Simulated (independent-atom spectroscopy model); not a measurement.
Simulated characterisation of Rb₂MgH₄

Density 2.228 g/cm³ (from a DFT-relaxed cell); formula mass 199 g/mol; mass fractions Rb 85.8 %, Mg 12.2 %, H 2.0 %.

**Ion backscattering.** Calculated for a thin film: kinematic factor at the mean atomic weight, Rutherford cross section in the laboratory frame with L'Ecuyer screening, area = atoms × cross section. Energy loss, isotope splitting and nuclear resonances are left out, resolution is ideal, and atoms about as light as the ion give no peak.

Conditions: 2 MeV ⁴He ions, scattering angle 170°.

| energy (keV) | assignment | relative intensity | kinematic factor | cross section (b/sr) |
| --- | --- | --- | --- | --- |
| 1034 | Mg | 5.0 | 0.5170 | 0.179 |
| 1660 | Rb | 100.0 | 0.8302 | 1.78 |

**Neutron scattering length density.** Computed from tabulated neutron scattering lengths and cross sections; absorption goes as the wavelength, and magnetic scattering is left out.

Wavelength 1.798 Å, hydrogen as the natural mixture.

* Scattering length density: 0.308 × 10⁻⁶ Å⁻²
* Critical q: 0.00393 Å⁻¹
* Absorption coefficient: 0.0145 cm⁻¹
* Incoherent coefficient: 2.17 cm⁻¹
* N × coherent cross section (no crystal structure): 0.157 cm⁻¹
* 1/e length, absorption and incoherent: 4.58 mm
* X-ray scattering length density at Cu Kα (rₑNΣf₁, Henke): 16.9 × 10⁻⁶ Å⁻²
